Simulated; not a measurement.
KNiF₃: pressure against volume

KNiF₃, Pm-3m, a = 4.080 Å. The structure is a COD entry; whether it is the stable form wasn't checked. The program: PBE, PAW, 420 eV, Γ-centred 8×8×8 mesh on 5 atoms, Gaussian smearing 0.02 eV; collinear spin, largest moment 1.7 μB. Symmetry fixes shape and atoms, so the cell is only scaled; pressure is positive in compression.

```
V (Å³/atom) P (GPa)
     11.951        ?
     12.359     8.73
     12.766     5.32
     13.174     2.44
     13.581     0.02
     13.988    -2.02
     14.396    -3.75
     14.939    -5.63
```

Task: Take V0 = 13.581 Å³/atom, count pressures from its P0 = 0.02 GPa, fit the third-order Birch–Murnaghan form to the other rows, and predict the missing pressure.

Result: With the Eulerian strain f = ½[(V0/V)^(2/3) − 1] and y = (P − P0)/[3f(1 + 2f)^(5/2)], the form is the line y = B0 + 1.5 B0 (B0′ − 4) f. Rows (f, y): 0.03244, 76.5; 0.02106, 75.7; 0.01025, 74.8; -0.00975, 73.3; -0.01905, 72.7; -0.03078, 71.7. Means f = 0.0006950, y = 74.117; Σ(Δf)² = 0.003003, ΣΔfΔy = 0.2270; the slope is their ratio. y = 74.06 + 75.58 f GPa, so B0 = 74.1 GPa and B0′ = 4 + 2 × (75.58)/(3 × 74.06) = 4.68. At V = 11.951, f = 0.04449, y = 77.42 and P = 12.81 GPa. The run gave 12.79 GPa, so the fit is 0.02 GPa too high, a small miss on the scale of the series.

The cell holds one magnetic atom, so it can only be ferromagnetic; an antiferromagnetic order may lie lower.

Symmetry holds off the tilts and polar distortions that many cubic perovskites undergo.

Cost: 8 runs of about 3.7 core-minutes in all, on AMD EPYC 7R43 (Zen 3) (shared hosts).